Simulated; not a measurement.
CsCdF3 (Pm-3m) from a database of computed structures, relaxed with r2SCAN. It is cubic, Pm-3m (No. 221); conventional cell a = 4.476 Å, 17.94 Å³ an atom. Cs is surrounded by 12 F at 3.17 Å; Cd is surrounded by 6 F at 2.24 Å; F is surrounded by 2 Cd at 2.24 Å and 4 Cs at 3.17 Å.

The axes x, y and z are those of this cell:
```
Cs Cd F
1.0
     4.47636    0.00000    0.00000
     0.00000    4.47636    0.00000
     0.00000    0.00000    4.47636
Cs Cd F
1 1 3
Direct
  0.00000 0.00000 0.00000
  0.50000 0.50000 0.50000
  0.00000 0.50000 0.50000
  0.50000 0.00000 0.50000
  0.50000 0.50000 0.00000
```

Unstrained: With PBE the valence top lies at R and the conduction bottom at Γ, 3.389 eV higher; the smallest vertical gap, at Γ, is 4.525 eV. With r2SCAN the valence top lies at R and the conduction bottom at Γ, 4.148 eV higher; the smallest vertical gap, at Γ, is 5.359 eV. The HSE06 gap is indirect, 5.415 eV (R to Γ), below the direct gap of 6.706 eV at Γ. Meshes: PBE 6×6×6, r2SCAN 6×6×6, HSE06 4×4×4. Strains are changes of length per length. After each strain the atoms were relaxed again with r2SCAN in this cell and within any symmetry left, so distortions that break it or need a larger cell weren't tested; points keep the names that they have in the unstrained zone. The values are computed, spin-unpolarised, and not measurements.

Question: Apply isotropic +2.12 % on every length. How far does the gap move, against the unstrained cell?

Answer: PBE: the gap goes from 3.389 to 3.254 eV (-0.135 eV). r2SCAN: the gap goes from 4.148 to 4.000 eV (-0.148 eV). HSE06: the gap goes from 5.415 to 5.256 eV (-0.159 eV). The r2SCAN energy rises by 13.6 meV an atom.

Question: Apply biaxial +5.64 % in x and y, z held. How far does the gap move, against the unstrained cell?

Answer: PBE: the gap goes from 3.389 to 3.079 eV (-0.310 eV). r2SCAN: the gap goes from 4.148 to 3.808 eV (-0.340 eV). HSE06: the gap goes from 5.415 to 5.055 eV (-0.360 eV). The r2SCAN energy rises by 45.0 meV an atom.

Question: Apply uniaxial +1.55 % along y, other directions held. How far does the gap move, against the unstrained cell?

Answer: PBE: the gap goes from 3.389 to 3.324 eV (-0.065 eV). r2SCAN: the gap goes from 4.148 to 4.077 eV (-0.071 eV). HSE06: the gap goes from 5.415 to 5.341 eV (-0.074 eV). The r2SCAN energy rises by 1.5 meV an atom.

Spin-orbit coupling is left out.

The meshes of the hybrids are coarse, so their gaps aren't converged to the digits shown.

Wall time of the runs with 5 atoms in the input: PBE single point (4 runs), 0.96 to 1.9 s each; r2SCAN single point (4 runs), 2.5 to 4.7 s each; HSE06 single point (4 runs), 26 to 34 s each. They ran on 4 threads of Arm Neoverse V2. Launch command: `dft run input.yaml --threads 4 --pin off --max-ram 4608MiB --backend cpu --events-out ev --progress --plain --runs-dir out`. Each time covers all that its run computed. The hosts were shared with other jobs. The program was a development build.
